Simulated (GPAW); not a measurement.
# Hf (Fm-3m) in GPAW: a series of runs

The runs below take Hf through relaxation of cell and atoms, with LDA.

Everything below comes from runs of GPAW 26.7.0. Logs are shortened: lines on timing, memory, paths and dates and some standing lists are left out, and cuts for length are marked. The log counts tension as positive stress, the text compression.

### Step 1. Starting point

Symmetry: Fm-3m, No. 225, cubic system. Conventional cell: a = 4.440 Å, b = 4.440 Å, c = 4.440 Å, α = 90.00°, β = 90.00°, γ = 90.00°. Hf (site symmetry m-3m) is surrounded by 12 Hf at 3.14 Å.

This isn't the form of Hf at room conditions, which is hcp.

### Step 2. Relaxation of cell and atoms, LDA

Input file run.py:

```python
from ase.filters import FrechetCellFilter
from ase.io import read, write
from ase.optimize import BFGS
from gpaw import GPAW, PW

atoms = read('POSCAR')

calc = GPAW(mode=PW(600),
            xc='LDA',
            kpts={'size': (10, 10, 10), 'gamma': True},
            occupations={'name': 'fermi-dirac', 'width': 0.05},
            nbands=14,
            convergence={'density': 1e-05, 'forces': 0.0001},
            maxiter=150,
            txt='gpaw.txt')
atoms.calc = calc
opt = BFGS(FrechetCellFilter(atoms), trajectory='relax.traj', logfile='-')
done = opt.run(fmax=0.02, steps=60)
calc.write('gs.gpw')
write('result.traj', atoms)
print('Converged:', done)
print('Cell:', atoms.cell.cellpar().round(4))
print('Volume:', round(atoms.get_volume(), 4))
print(atoms.get_scaled_positions().round(5))
```

Input file POSCAR:

```
Hf
1.0
    0.0000000000      2.2200000000      2.2200000000
    2.2200000000      0.0000000000      2.2200000000
    2.2200000000      2.2200000000      0.0000000000
Hf
1
Direct
    0.0000000000      0.0000000000      0.0000000000
```

Potentials or basis: the program's PAW data sets (release 1.2.1) made for this functional, pw.

Command:

```sh
$ OMP_NUM_THREADS=1 python run.py
```

gpaw.txt:

```text
__  _  _
 | _ |_)|_||  |
 |__||  | ||/\| - 26.7.0

Input parameters:
  mode=PW(ecut=600.0),
  convergence={'density': 1e-05, 'forces': 0.0001},
  kpts=MonkhorstPack(size=(10, 10, 10), gamma=True),
  maxiter=150,
  nbands=14,
  occupations=Occupations(name='fermi-dirac', width=0.05),
  xc=XC(name='LDA')

Diagonalizing LCAO Hamiltonian
Converting LCAO to pw mode

       Hf

Atoms  # Å, Bohr magnetons
|   | symbol |        x |        y |        z |    initial magnetic moments |
|---|--------|----------|----------|----------|-----------------------------|
| 0 |     Hf | 0.000000 | 0.000000 | 0.000000 | ( 0.0000,  0.0000,  0.0000) |

Unit cell  # Å
| periodic |        x |        y |        z |  lengths |    angles |
|----------|----------|----------|----------|----------|-----------|
|      yes | 0.000000 | 2.220000 | 2.220000 | 3.139554 | 60.000000 |
|      yes | 2.220000 | 0.000000 | 2.220000 | 3.139554 | 60.000000 |
|      yes | 2.220000 | 2.220000 | 0.000000 | 3.139554 | 60.000000 |

Number of symmetries: 48
Symmetry operations  # r_c * U_cc + t_c -> r_c
|    | kind |            matrix            |
|----|------|------------------------------|
|  0 |  σ   |  1, 0, 0,  1, 0,-1,  1,-1, 0 |
|  1 |  C2  |  1, 0, 0,  1,-1, 0,  1, 0,-1 |
|  2 |  E   |  1, 0, 0,  0, 1, 0,  0, 0, 1 |
|  3 |  σ   |  1, 0, 0,  0, 0, 1,  0, 1, 0 |
|  4 |  C4  |  1, 0,-1,  1, 0, 0,  1,-1, 0 |
|  5 |  S6  |  1, 0,-1,  1,-1, 0,  1, 0, 0 |
|  6 |  σ   |  1, 0,-1,  0, 1,-1,  0, 0,-1 |
|  7 |  C3  |  1, 0,-1,  0, 0,-1,  0, 1,-1 |
|  8 |  S6  |  1,-1, 0,  1, 0, 0,  1, 0,-1 |
[... 149 lines left out ...]
SCF iterations
|iter     | |      energy | eigst |  dens |force |
|---------|-|-------------|-------|-------|------|
|iter:   1| |   -8.339737 | -0.23 |       |      |
|iter:   2| |   -8.324084 | -3.03 | -1.34 |      |
|iter:   3| |   -8.246945 | -2.08 | -1.37 |      |
|iter:   4| |   -8.250133 | -3.47 | -1.99 |      |
|iter:   5| |   -8.250965c| -4.93 | -2.40 |      |
|iter:   6| |   -8.250968c| -7.06 | -3.78 |      |
|iter:   7| |   -8.250969c| -8.33c| -4.24 |      |
|iter:   8| |   -8.250969c| -9.97c| -5.66c|      |
|iter:   9| |   -8.250969c|-10.77c| -6.12c|-25.69c|

Converged in 9 steps
Energy contributions relative to reference atoms: (reference = -409641.328488)

Energy contributions:
  Kinetic:           4.420181
  Coulomb:          -4.028719
  Zero:             -0.491966
  External:          0.000000
  Xc:               -8.145032
  Entropy:          -0.010867
  Spinorbit:         0.000000
  ----------------------------
  Free energy:      -8.256403
  Extrapolated:     -8.250969
[... 22 lines left out ...]
No gap
No difference between direct/indirect transitions

Stress tensor  # eV/Ang^3
|         x |         y |         z |
|-----------|-----------|-----------|
|  0.033665 | -0.000000 |  0.000000 |
[... 31 lines left out ...]
|  3 |  σ   |  1, 0, 0,  0, 0, 1,  0, 1, 0 |
|  4 |  C4  |  1, 0,-1,  1, 0, 0,  1,-1, 0 |
|  5 |  S6  |  1, 0,-1,  1,-1, 0,  1, 0, 0 |
|  6 |  σ   |  1, 0,-1,  0, 1,-1,  0, 0,-1 |
|  7 |  C3  |  1, 0,-1,  0, 0,-1,  0, 1,-1 |
|  8 |  S6  |  1,-1, 0,  1, 0, 0,  1, 0,-1 |
[... 149 lines left out ...]
SCF iterations
|iter     | |      energy | eigst |  dens |force |
|---------|-|-------------|-------|-------|------|
|iter:   1| |   -8.288081 | -0.89 |       |      |
|iter:   2| |   -8.284276 | -3.94 | -1.82 |      |
|iter:   3| |   -8.265981 | -2.86 | -1.86 |      |
|iter:   4| |   -8.266601 | -4.42 | -2.74 |      |
|iter:   5| |   -8.266919c| -5.62 | -3.05 |      |
|iter:   6| |   -8.266920c| -7.77c| -4.35 |      |
|iter:   7| |   -8.266921c| -7.86c| -4.73 |      |
|iter:   8| |   -8.266921c| -9.23c| -5.71c|      |
|iter:   9| |   -8.266921c| -9.97c| -6.24c|-25.39c|

Converged in 9 steps
Energy contributions relative to reference atoms: (reference = -409641.328488)

Energy contributions:
  Kinetic:           6.907676
  Coulomb:          -6.020410
  Zero:             -0.493892
  External:          0.000000
  Xc:               -8.654970
  Entropy:          -0.010648
  Spinorbit:         0.000000
  ----------------------------
  Free energy:      -8.272245
  Extrapolated:     -8.266921
[... 22 lines left out ...]
No gap
No difference between direct/indirect transitions

Stress tensor  # eV/Ang^3
|         x |         y |        z |
|-----------|-----------|----------|
|  0.012456 | -0.000000 | 0.000000 |
| -0.000000 |  0.012456 | 0.000000 |
|  0.000000 |  0.000000 | 0.012456 |

Forces  # eV/Ang
|       x |       y |       z |
|---------|---------|---------|
| 0.00000 | 0.00000 | 0.00000 |  # Hf   0

Interpolating wave functions to new cell

       Hf

Atoms  # Å, Bohr magnetons
|   | symbol |        x |        y |         z |    initial magnetic moments |
|---|--------|----------|----------|-----------|-----------------------------|
| 0 |     Hf | 0.000000 | 0.000000 | -0.000000 | ( 0.0000,  0.0000,  0.0000) |

Unit cell  # Å
| periodic |        x |        y |         z |  lengths |    angles |
|----------|----------|----------|-----------|----------|-----------|
|      yes | 0.000000 | 2.183878 |  2.183878 | 3.088471 | 60.000000 |
|      yes | 2.183878 | 0.000000 |  2.183878 | 3.088471 | 60.000000 |
|      yes | 2.183878 | 2.183878 | -0.000000 | 3.088471 | 60.000000 |

Number of symmetries: 48
Symmetry operations  # r_c * U_cc + t_c -> r_c
|    | kind |            matrix            |
|----|------|------------------------------|
|  0 |  σ   |  1, 0, 0,  1, 0,-1,  1,-1, 0 |
|  1 |  C2  |  1, 0, 0,  1,-1, 0,  1, 0,-1 |
|  2 |  E   |  1, 0, 0,  0, 1, 0,  0, 0, 1 |
|  3 |  σ   |  1, 0, 0,  0, 0, 1,  0, 1, 0 |
|  4 |  C4  |  1, 0,-1,  1, 0, 0,  1,-1, 0 |
|  5 |  S6  |  1, 0,-1,  1,-1, 0,  1, 0, 0 |
|  6 |  σ   |  1, 0,-1,  0, 1,-1,  0, 0,-1 |
|  7 |  C3  |  1, 0,-1,  0, 0,-1,  0, 1,-1 |
|  8 |  S6  |  1,-1, 0,  1, 0, 0,  1, 0,-1 |
[... 149 lines left out ...]
SCF iterations
|iter     | |      energy | eigst |  dens |force |
|---------|-|-------------|-------|-------|------|
|iter:   1| |   -8.275660 | -1.39 |       |      |
|iter:   2| |   -8.274485 | -4.46 | -2.08 |      |
|iter:   3| |   -8.268818 | -3.38 | -2.12 |      |
|iter:   4| |   -8.269008c| -4.93 | -2.99 |      |
|iter:   5| |   -8.269107c| -6.13 | -3.31 |      |
|iter:   6| |   -8.269107c| -8.32c| -4.60 |      |
|iter:   7| |   -8.269107c| -8.39c| -4.99 |      |
|iter:   8| |   -8.269107c| -9.76c| -5.98c|      |
|iter:   9| |   -8.269107c|-10.49c| -6.51c|-25.04c|

Converged in 9 steps
Energy contributions relative to reference atoms: (reference = -409641.328488)

Energy contributions:
  Kinetic:           8.342907
  Coulomb:          -7.165592
  Zero:             -0.494952
  External:          0.000000
  Xc:               -8.946097
  Entropy:          -0.010745
  Spinorbit:         0.000000
  ----------------------------
  Free energy:      -8.274480
  Extrapolated:     -8.269107
[... 22 lines left out ...]
No gap
No difference between direct/indirect transitions

Stress tensor  # eV/Ang^3
|         x |         y |         z |
|-----------|-----------|-----------|
| -0.000497 |  0.000000 |  0.000000 |
|  0.000000 | -0.000497 | -0.000000 |
|  0.000000 | -0.000000 | -0.000497 |

Forces  # eV/Ang
|       x |       y |        z |
|---------|---------|----------|
| 0.00000 | 0.00000 | -0.00000 |  # Hf   0

# Writing to gs.gpw (mode='')
```

It took 30 s on 1 thread of Arm Neoverse V1, shared host; peak memory 0.15 GiB.

What came out:

| Quantity | Value |
| --- | --- |
| Free energy | -8.2745 eV |
| Relaxed volume | 20.83 Å³/atom |
| Relaxed cell | a = 3.088 Å, b = 3.088 Å, c = 3.088 Å, α = 60.00°, β = 60.00°, γ = 60.00° |
| Space group after relaxing (to 0.05 Å) | Fm-3m (No. 225) |
| Energy gained by relaxing | 18.1 meV/atom |
| Ionic steps | 3 |
| Pressure after relaxing | 0.1 GPa |
| Band gap on the k mesh | none (metal or under the smearing width) |

The path:
```tsv
step	energy change (eV)	largest force (eV/Å)	pressure (GPa)	volume (Å³)
1	0.0000	0.0000	-5.39	21.88
2	-0.0160	0.0000	-2.00	21.20
3	-0.0181	0.0000	0.08	20.83
```

Final structure:
```yaml
crystal:
  lattice:
    - [0.00000, 2.18388, 2.18388]
    - [2.18388, 0.00000, 2.18388]
    - [2.18388, 2.18388, 0.00000]
  atoms:
    - { symbol: Hf, position: [0.00000, 0.00000, 0.00000] }
```

Levels at points of the mesh, in eV from the Fermi level:
| k point | band 2 | band 3 | band 4 | band 5 | band 6 | band 7 | band 8 | band 9 | band 10 |
| --- | --- | --- | --- | --- | --- | --- | --- | --- | --- |
| (0.00, 0.00, 0.00) | -29.78 | -29.78 | -29.78 | -7.38 | 1.36 | 1.36 | 1.36 | 4.35 | 4.35 |
| (0.50, 0.50, 0.00) | -30.74 | -30.14 | -30.14 | -3.56 | -2.41 | 3.00 | 6.69 | 7.40 | 7.40 |
| (0.50, 0.50, 0.50) | -30.81 | -29.91 | -29.91 | -3.83 | 0.93 | 1.10 | 1.10 | 6.70 | 6.70 |

Caveat: the real-space grid changes only in steps as the cell moves. LDA usually gives volumes a few per cent too small.

### Step 3. Relaxation of cell and atoms, LDA, target pressure 2 GPa, at which the enthalpy is minimised

run.py: that of step 2 with these lines changed.

```diff
@@ -3,5 +3,6 @@
 from ase.optimize import BFGS
+from ase.units import GPa
 from gpaw import GPAW, PW
 
-atoms = read('POSCAR')
+atoms = read('Hf.xyz')
 
@@ -16,3 +17,3 @@
 atoms.calc = calc
-opt = BFGS(FrechetCellFilter(atoms), trajectory='relax.traj', logfile='-')
+opt = BFGS(FrechetCellFilter(atoms, scalar_pressure=2 * GPa), trajectory='relax.traj', logfile='-')
 done = opt.run(fmax=0.02, steps=60)
```

Input file Hf.xyz:

```xyz
1
Lattice="0.0000000000 2.2200000000 2.2200000000 2.2200000000 0.0000000000 2.2200000000 2.2200000000 2.2200000000 0.0000000000" Properties=species:S:1:pos:R:3 pbc="T T T"
Hf     0.0000000000      0.0000000000      0.0000000000
```

Potentials or basis: the program's PAW data sets (release 1.2.1) made for this functional, pw.

Command:

```sh
$ OMP_NUM_THREADS=1 python run.py
```

It took 30 s on 1 thread of Arm Neoverse V1, shared host; peak memory 0.15 GiB.

Results (log left out):

| Quantity | Value |
| --- | --- |
| Free energy | -8.2722 eV |
| Relaxed volume | 20.49 Å³/atom |
| Relaxed cell | a = 3.072 Å, b = 3.072 Å, c = 3.072 Å, α = 60.00°, β = 60.00°, γ = 60.00° |
| Space group after relaxing (to 0.05 Å) | Fm-3m (No. 225) |
| Energy change on relaxing (the enthalpy is what falls) | -15.7 meV/atom |
| Ionic steps | 3 |
| Pressure after relaxing | 2.1 GPa |
| Band gap on the k mesh | none (metal or under the smearing width) |

Step by step:
| step | energy change (eV) | largest force (eV/Å) | pressure (GPa) | volume (Å³) |
| --- | --- | --- | --- | --- |
| 1 | 0.0000 | 0.0000 | -5.39 | 21.88 |
| 2 | -0.0180 | 0.0000 | -0.63 | 20.96 |
| 3 | -0.0157 | 0.0000 | 2.13 | 20.49 |

Final structure:
```cif
data_structure
_symmetry_space_group_name_H-M 'P 1'
_symmetry_Int_Tables_number 1
_cell_length_a 3.0716
_cell_length_b 3.0716
_cell_length_c 3.0716
_cell_angle_alpha 60.000
_cell_angle_beta 60.000
_cell_angle_gamma 60.000
_cell_volume 20.49
loop_
_atom_site_label
_atom_site_type_symbol
_atom_site_fract_x
_atom_site_fract_y
_atom_site_fract_z
_atom_site_occupancy
Hf1 Hf 0.00000 0.00000 0.00000 1
```

Levels at points of the mesh, in eV from the Fermi level:
```
           k point  band 4  band 5  band 6  band 7  band 8  band 9
(0.00, 0.00, 0.00)  -29.72   -7.43    1.37    1.37    1.37    4.42
(0.50, 0.50, 0.00)  -30.10   -3.63   -2.47    3.11    6.81    7.54
(0.50, 0.50, 0.50)  -29.86   -3.88    1.00    1.10    1.10    6.82
```

Caveat: the real-space grid changes only in steps as the cell moves. The run has no spin-orbit coupling, so splittings on Hf are missing.

(Part 1 of 2 ends here.)
